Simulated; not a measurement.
**NMR crystallography of AlH3: given against relaxed positions**

Start: a structure deposited in the COD, taken as it stands.

```cif
data_structure
_symmetry_space_group_name_H-M 'P 1'
_symmetry_Int_Tables_number 1
_cell_length_a 5.3806
_cell_length_b 7.3555
_cell_length_c 5.7751
_cell_angle_alpha 90.000
_cell_angle_beta 90.000
_cell_angle_gamma 90.000
_cell_volume 228.56
loop_
_atom_site_label
_atom_site_type_symbol
_atom_site_fract_x
_atom_site_fract_y
_atom_site_fract_z
_atom_site_occupancy
Al1 Al 0.00000 0.00000 0.50000 1
Al2 Al 0.50000 0.50000 0.00000 1
Al3 Al 0.78742 0.08486 0.00000 1
Al4 Al 0.21258 0.91514 0.00000 1
Al5 Al 0.28742 0.41514 0.50000 1
Al6 Al 0.71258 0.58486 0.50000 1
H7 H 0.00000 0.50000 0.50000 1
H8 H 0.50000 0.00000 0.00000 1
H9 H 0.76220 0.07770 0.30880 1
H10 H 0.23780 0.92230 0.30880 1
H11 H 0.26220 0.42230 0.19120 1
H12 H 0.73780 0.57770 0.19120 1
H13 H 0.23780 0.92230 0.69120 1
H14 H 0.76220 0.07770 0.69120 1
H15 H 0.73780 0.57770 0.80880 1
H16 H 0.26220 0.42230 0.80880 1
H17 H 0.09360 0.13020 0.00000 1
H18 H 0.90640 0.86980 0.00000 1
H19 H 0.59360 0.36980 0.50000 1
H20 H 0.40640 0.63020 0.50000 1
H21 H 0.62500 0.27750 0.00000 1
H22 H 0.37500 0.72250 0.00000 1
H23 H 0.12500 0.22250 0.50000 1
H24 H 0.87500 0.77750 0.50000 1
```

Atom numbers follow the list; atoms alike are taken as one site, whose name carries the number of the first.

Computed with an electronic-structure code: DFT, PBE, plane waves and PAW, scalar-relativistic, 420 eV cutoff, Γ-centred 5×4×5 k-points, Fermi–Dirac smearing 0.02 eV.

The largest force at the start is 0.75 eV/Å. Relaxing the ions at fixed cell moves them by 0.343 Å at most (atom 23, H) and 0.185 Å rms.

| site | atom | moved (Å) | first shell before | first shell after | V_zz before (10²¹ V/m²) | η before |
| --- | --- | --- | --- | --- | --- | --- |
| Al1 | 1 | 0.000 | 6 H at 1.77–1.78 Å | 6 H at 1.72–1.74 Å | -0.68 | 0.65 |
| Al3 | 3 | 0.014 | 6 H at 1.66–1.79 Å | 6 H at 1.68–1.76 Å | -1.67 | 0.75 |
| H7 | 7 | 0.000 | 2 Al at 1.67 Å, angle 180° | 2 Al at 1.68 Å, angle 180° | 1.77 | 0.00 |
| H9 | 9 | 0.203 | 2 Al at 1.78–1.79 Å, angle 125° | 2 Al at 1.72–1.73 Å, angle 134° | 0.84 | 0.33 |
| H17 | 17 | 0.078 | 2 Al at 1.68–1.71 Å, angle 101° | 2 Al at 1.72–1.76 Å, angle 97° | -0.74 | 0.90 |
| H21 | 21 | 0.343 | 2 Al at 1.66–1.77 Å, angle 171° | 2 Al at 1.70–1.74 Å, angle 167° | 1.51 | 0.01 |

Q: How do the gradients change?

A: 

```tsv
site	atom	V_zz after	η after	change of V_zz
Al1	1	0.95	0.06	–
Al3	3	-0.75	0.70	+0.92
H7	7	1.70	0.00	-0.07
H9	9	1.17	0.23	+0.33
H17	17	-0.61	0.80	+0.13
H21	21	1.48	0.02	-0.03
```

The largest change of V_zz along a kept axis is on Al3, from -1.67 to -0.75. In per cent, |V_zz| changes by -55 on Al, -17 to +39 on H (all sites that start above 0.5, bar those whose gradient vanishes or changes sign or whose main axis turns by over 40°). On Al1 the largest principal value lies along another axis in the second run, so the two V_zz can't be compared directly.

Of two timed runs behind this (inputs of 24 atoms), the shorter took 15 s of wall time and the longer 40 s, on one thread of Intel Xeon 6975P-C (Granite Rapids). Launch command: `dft run input.yaml --threads 1 --pin off --max-ram 2560MiB --backend cpu --events-out ev --progress --plain --runs-dir out`. The hosts were shared, so the times are rough. The program was a development build.
